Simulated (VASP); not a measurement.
# Al2O3 (P-3m1) in VASP: further runs, part 2 of 2

VASP 6.6.1. The steps go on from the part before.

## 4. Relaxation of the atoms, rev-vdW-DF2 (atoms moved at random, drawn with an rms of 0.02 Å)

INCAR reads:

```
SYSTEM = Al2O3
AGGAC = 0.0
ALGO = Normal
EDIFF = 1E-6
EDIFFG = -0.01
ENCUT = 520
GGA = MK
IBRION = 2
ISIF = 2
ISMEAR = 0
LASPH = .TRUE.
LCHARG = .FALSE.
LREAL = .FALSE.
LUSE_VDW = .TRUE.
LWAVE = .FALSE.
NELM = 60
NSW = 60
PARAM1 = 0.1234
PARAM2 = 0.711357
PREC = Accurate
SIGMA = 0.01
ZAB_VDW = -1.8867
```

KPOINTS reads:

```
k-points
0
G
  10 10 4
  0 0 0
```

POSCAR reads:

```
Al2O3
1.0
    3.0174825440      0.0000000000      0.0000000000
   -1.5087412720      2.6132165386      0.0000000000
    0.0000000000      0.0000000000      7.5746360022
Al O
2 3
Cartesian
   -0.0092184092      0.0135207824      5.4636834187
   -0.0167349582     -0.0061724175      2.1007646981
    0.0282179880      0.0053074428      3.7819172856
    1.5109334731      0.8617943897      6.0438702379
    0.0057633917      1.7439300570      1.5145939165
```

Potentials or basis: VASP PAW PBE potentials, release 64 (Al, O).

On the command line:

```console
> cat potpaw_PBE.64/Al/POTCAR potpaw_PBE.64/O/POTCAR > POTCAR
> mpirun -np 1 vasp_std > vasp.out
```

OUTCAR:

```text
SYSTEM = Al2O3
   EDIFF = 1E-6
   EDIFFG = -0.01
   ENCUT = 520
   GGA = MK
   IBRION = 2
   ISIF = 2
   ISMEAR = 0
   LASPH = .TRUE.
   LREAL = .FALSE.
   NELM = 60
   NSW = 60
   PREC = Accurate

 ion  position               nearest neighbor table
   1  1.000  0.005  0.721-   3 1.68   4 1.82   4 1.83   4 1.86   2 3.36
   2  0.993  0.998  0.277-   3 1.68   5 1.82   5 1.85   5 1.85   1 3.36
   3  0.010  0.002  0.499-   2 1.68   1 1.68
   4  0.666  0.330  0.798-   1 1.82   1 1.83   1 1.86
   5  0.336  0.667  0.200-   2 1.82   2 1.85   2 1.85

  LATTYP: Found a hexagonal cell.
 ALAT       =     3.0174825440
 C/A-ratio  =     2.5102501478

  Lattice vectors:

 A1 = (   3.0174825440,   0.0000000000,   0.0000000000)
 A2 = (  -1.5087412720,   2.6132165386,   0.0000000000)
 A3 = (   0.0000000000,   0.0000000000,   7.5746360022)

Analysis of symmetry for initial positions (statically):
=====================================================================
 Subroutine PRICEL returns:
 Original cell was already a primitive cell.

 Routine SETGRP: Setting up the symmetry group for a
 hexagonal supercell.

 Subroutine GETGRP returns: Found  1 space group operations
 (whereof  1 operations were pure point group operations)
 out of a pool of 24 trial point group operations.

The static configuration has the point symmetry C_1 .

Analysis of symmetry for dynamics (positions and initial velocities):
=====================================================================
 Subroutine PRICEL returns:
 Original cell was already a primitive cell.

 Routine SETGRP: Setting up the symmetry group for a
 hexagonal supercell.

[... 145 lines left out ...]
 Gauss-broadening in eV      SIGMA  =   0.01
  energy-cutoff  :      520.00
  volume of cell :       59.73
 maximum number of plane-waves:      1632
   NGX = 11   NGY = 11   NGZ = 29

--------------------------------------- Ionic step        1  -------------------------------------------

 number of electron      24.0000007 magnetization

 Free energy of the ion-electron system (eV)
  ---------------------------------------------------
  ext. energy  EPLUGINS =         0.00000000
  ---------------------------------------------------
  free energy    TOTEN  =       -30.32043110 eV

  energy without entropy =      -30.32043110  energy(sigma->0) =      -30.32043110

------------------------ aborting loop because EDIFF is reached ----------------------------------------

  FORCE on cell =-STRESS in cart. coord.  units (eV):
  Direction    XX          YY          ZZ          XY          YZ          ZX
  --------------------------------------------------------------------------------------
  -------------------------------------------------------------------------------------
  Total       -0.3530382     -0.8165565     -0.5390916      0.0777021      0.2569931      0.0909031
  in kB       -9.4700068    -21.9035700    -14.4607624      2.0843047      6.8936647      2.4384145
  external PRESSURE =     -15.2781131 kB  Pullay stress =       0.0000000 kB
[... 106 lines left out ...]
  energy  without entropy=      -30.3282380149  energy(sigma->0) =      -30.32823801

Total vdW correction in eV:      4.8644743

[... ionic steps 4 to 22 ...]

--------------------------------------- Ionic step       23  -------------------------------------------

 number of electron      24.0000014 magnetization

------------------------ aborting loop because EDIFF is reached ----------------------------------------
[... 77 lines left out ...]
--------------------------------------- Ionic step       25  -------------------------------------------

 number of electron      24.0000015 magnetization

 Free energy of the ion-electron system (eV)
  ---------------------------------------------------
  ext. energy  EPLUGINS =         0.00000000
  ---------------------------------------------------
  free energy    TOTEN  =       -30.32884324 eV

  energy without entropy =      -30.32884324  energy(sigma->0) =      -30.32884324

 E-fermi :   3.8184     XC(G=0):  -9.8767

 val. band max:        3.7270477431   @ k =   0.0000   0.0000   0.0000
 cond. band min:       6.0279779863   @ k =   0.0000   0.0000   0.0000
 fundamental gap:      2.3009302432
 Fermi energy:         3.8184368043

 k-point     1 :       0.0000    0.0000    0.0000
  band No.  band energies     occupation
      1     -15.8235      2.00000
      2     -15.6302      2.00000
      3     -13.0359      2.00000
      4      -2.0970      2.00000
      5      -0.7884      2.00000
      6      -0.0401      2.00000
[... 433 lines left out ...]
      3     -12.8005      2.00000
      4      -2.4577      2.00000
      5      -1.9504      2.00000
      6      -0.8879      2.00000
[... 8 lines left out ...]
     15      10.8368      0.00000
     16      12.5672      0.00000

 [... further k-points ...]

------------------------ aborting loop because EDIFF is reached ----------------------------------------

  FORCE on cell =-STRESS in cart. coord.  units (eV):
  Direction    XX          YY          ZZ          XY          YZ          ZX
  --------------------------------------------------------------------------------------
  -------------------------------------------------------------------------------------
  Total       -0.6388828     -0.6334378     -0.2692486     -0.0008856     -0.0015177     -0.0002755
  in kB      -17.1375937    -16.9915349     -7.2224106     -0.0237551     -0.0407121     -0.0073903
  external PRESSURE =     -13.7838464 kB  Pullay stress =       0.0000000 kB
[... 24 lines left out ...]
  energy  without entropy=      -30.3288432432  energy(sigma->0) =      -30.32884324

Total vdW correction in eV:      4.8643796

 reached required accuracy - stopping structural energy minimisation
```

OSZICAR:

```text
N       E                     dE             d eps       ncg     rms          rms(c)
DAV:   1     0.129787376521E+03    0.12979E+03   -0.12904E+04  6528   0.137E+03
DAV:   2    -0.290821180002E+02   -0.15887E+03   -0.15500E+03  8312   0.282E+02
DAV:   3    -0.360504616614E+02   -0.69683E+01   -0.69591E+01  8648   0.710E+01
[... 160 lines left out ...]
       N       E                     dE             d eps       ncg     rms          rms(c)
DAV:   1    -0.303288210282E+02    0.10655E-04   -0.18343E-02  6528   0.116E+00    0.164E-02
DAV:   2    -0.303288467121E+02   -0.25684E-04   -0.29642E-04  8824   0.144E-01    0.104E-02
DAV:   3    -0.303288443668E+02    0.23453E-05   -0.24180E-06  7128   0.170E-02    0.649E-03
DAV:   4    -0.303288431654E+02    0.12014E-05   -0.46744E-06  8224   0.209E-02    0.127E-03
DAV:   5    -0.303288432432E+02   -0.77793E-07   -0.71495E-07  3792   0.797E-03
  25 F= -.30328843E+02 E0= -.30328843E+02  d E =-.238115E-04
```

It took 19 min on 1 thread of Intel Xeon Platinum 8488C (Sapphire Rapids), shared host; peak memory 0.49 GiB.

What came out:

```
Free energy                  : -30.3288 eV
Energy gained by relaxing    : 1.7 meV/atom
Ionic steps                  : 25
Pressure after relaxing      : -1.4 GPa
Largest force after relaxing : 0.006 eV/Å
Band gap on the k mesh       : 2.30 eV, direct
```

Forces on the atoms (eV/Å):
```
Al   0.000 -0.004 -0.004
Al   0.002  0.000 -0.002
O    0.000  0.000  0.002
O    0.000  0.003  0.001
O   -0.002  0.001  0.003
```

Stress tensor (GPa, compression positive):
```
-1.71  0.00  0.00
 0.00 -1.70  0.00
 0.00  0.00 -0.72
```

The path:
| step | energy change (eV) | largest force (eV/Å) | pressure (GPa) |
| --- | --- | --- | --- |
| 1 | 0.0000 | 0.3572 | -1.53 |
| 2 | -0.0067 | 0.1961 | -1.34 |
| 3 | -0.0078 | 0.0966 | -1.42 |
| 4 | -0.0078 | 0.1475 | -1.52 |
| 5 | -0.0081 | 0.0234 | -1.47 |
| 6 | -0.0081 | 0.0439 | -1.43 |
| 7 | -0.0081 | 0.0383 | -1.44 |
| 8 | -0.0081 | 0.0278 | -1.41 |
| 9 | -0.0081 | 0.0230 | -1.34 |
| 10 | -0.0082 | 0.0199 | -1.36 |
| 11 | -0.0082 | 0.0184 | -1.34 |
| 12 | -0.0082 | 0.0155 | -1.30 |
| 13 | -0.0082 | 0.0375 | -1.22 |
| 14 | -0.0082 | 0.0231 | -1.27 |
| 15 | -0.0082 | 0.0209 | -1.26 |
| 16 | -0.0083 | 0.0396 | -1.27 |
| 17 | -0.0083 | 0.0322 | -1.27 |
| 18 | -0.0083 | 0.0209 | -1.28 |
| 19 | -0.0083 | 0.0521 | -1.31 |
| 20 | -0.0084 | 0.0364 | -1.30 |
| 21 | -0.0084 | 0.0262 | -1.32 |
| 22 | -0.0084 | 0.0197 | -1.34 |
| 23 | -0.0084 | 0.0196 | -1.35 |
| 24 | -0.0084 | 0.0142 | -1.35 |
| 25 | -0.0084 | 0.0061 | -1.38 |

Final structure:
```
Al O
1.0
     3.01748    0.00000    0.00000
    -1.50874    2.61322    0.00000
     0.00000    0.00000    7.57464
Al O
2 3
Direct
  0.00150 0.00115 0.72085
  0.00023 0.99969 0.27750
  0.00093 0.00040 0.49917
  0.66809 0.33435 0.79792
  0.33363 0.66638 0.20037
```

Caveat: the PAW data sets were made with another functional, which shifts forces and pressure a little. A k mesh can miss the band edges.

## 5. Atomic charges, PBE

INCAR reads:

```
ALGO = Normal ; EDIFF = 1E-6
ENCUT = 520 ; GGA = PE
ISIF = 2 ; ISMEAR = 0
LASPH = T ; LCHARG = T
LELF = T ; LORBIT = 11
LREAL = F ; LVHAR = T
LWAVE = F ; NELM = 60
PREC = Accurate ; SIGMA = 0.02
```

KPOINTS reads:

```
k-points
0
Gamma
  10 10 4
```

POSCAR reads:

```
Al2O3
1.0
    3.0174825440      0.0000000000      0.0000000000
   -1.5087412720      2.6132165386      0.0000000000
    0.0000000000      0.0000000000      7.5746360022
Al O
2 3
Direct
    0.0000000000      0.0000000000      0.7220490000
    0.0000000000      0.0000000000      0.2779510000
    0.0000000000      0.0000000000      0.5000000000
    0.6666666667      0.3333333333      0.8005460000
    0.3333333333      0.6666666667      0.1994540000
```

On the command line:

```console
> cat potpaw_PBE.64/Al/POTCAR potpaw_PBE.64/O/POTCAR > POTCAR
> mpirun -np 1 vasp_std > vasp.out
```

Run time: 17 s. Hardware: 1 thread of Intel Xeon 6975P-C (Granite Rapids), shared host; peak memory 0.19 GiB.

Results (log left out):

```yaml
Free_energy: -36.1920 eV
Pressure: -0.5 GPa
Largest_force: 0.091 eV/Å
Band_gap_on_the_k_mesh: 2.29 eV, direct
Valence_electrons_inside_the_program's_atomic_spheres: Al 0.77; O 5.18, 5.13
```

Forces on the atoms (eV/Å):
```
Al   0.000  0.000 -0.076
Al   0.000  0.000  0.076
O    0.000  0.000  0.000
O    0.000  0.000 -0.091
O    0.000  0.000  0.091
```

Stress tensor (GPa, compression positive):
```
-0.71  0.00  0.00
 0.00 -0.71  0.00
 0.00  0.00 -0.21
```

Levels at points of the mesh, in eV from the valence-band top:
| k point | band 9 | band 10 | band 11 | band 12 | band 13 | band 14 | band 15 | band 16 |
| --- | --- | --- | --- | --- | --- | --- | --- | --- |
| (0.00, 0.00, 0.00) | -3.73 | -2.35 | 0.00 | 0.00 | 2.29 | 4.27 | 7.35 | 10.52 |
| (0.50, 0.00, 0.00) | -3.55 | -3.12 | -1.76 | -0.48 | 4.60 | 6.19 | 8.17 | 8.95 |
| (0.00, 0.00, 0.50) | -3.66 | -3.11 | 0.00 | 0.00 | 3.24 | 3.31 | 8.12 | 8.76 |
| (0.50, 0.00, 0.50) | -3.43 | -3.34 | -1.70 | -0.48 | 5.04 | 5.60 | 8.09 | 8.66 |

## 6. Overview

| task | level | potentials or basis | cell | smearing | gap on the mesh (eV) | pressure (GPa) | largest force (eV/Å) |
| --- | --- | --- | --- | --- | --- | --- | --- |
| single point | LDA | VASP PAW LDA potentials, release 54 (Al, O) | as given | gaussian 0.05 eV | 2.19 | -7.5 | 0.43 |
| single point | RPBE | VASP PAW PBE potentials, release 64 (Al, O) | cell strained at random at fixed volume | gaussian 0.1 eV | 2.40 | 2.7 | 0.20 |
| relaxation of the atoms | rev-vdW-DF2 | VASP PAW PBE potentials, release 64 (Al, O) | atoms relaxed from: atoms moved at random, drawn with an rms of 0.02 Å | gaussian 0.01 eV | 2.30 | -1.4 | 0.01 |
| atomic charges | PBE | VASP PAW PBE potentials, release 64 (Al, O) | as given | gaussian 0.02 eV | 2.29 | -0.5 | 0.09 |

Alike in all rows: no spin polarisation; k mesh 10 × 10 × 4; cutoff (eV) 520.

Caveats: the PAW data sets were made with another functional, which shifts forces and pressure a little (some runs).

Absolute energies hang on the potentials; compare differences alone.
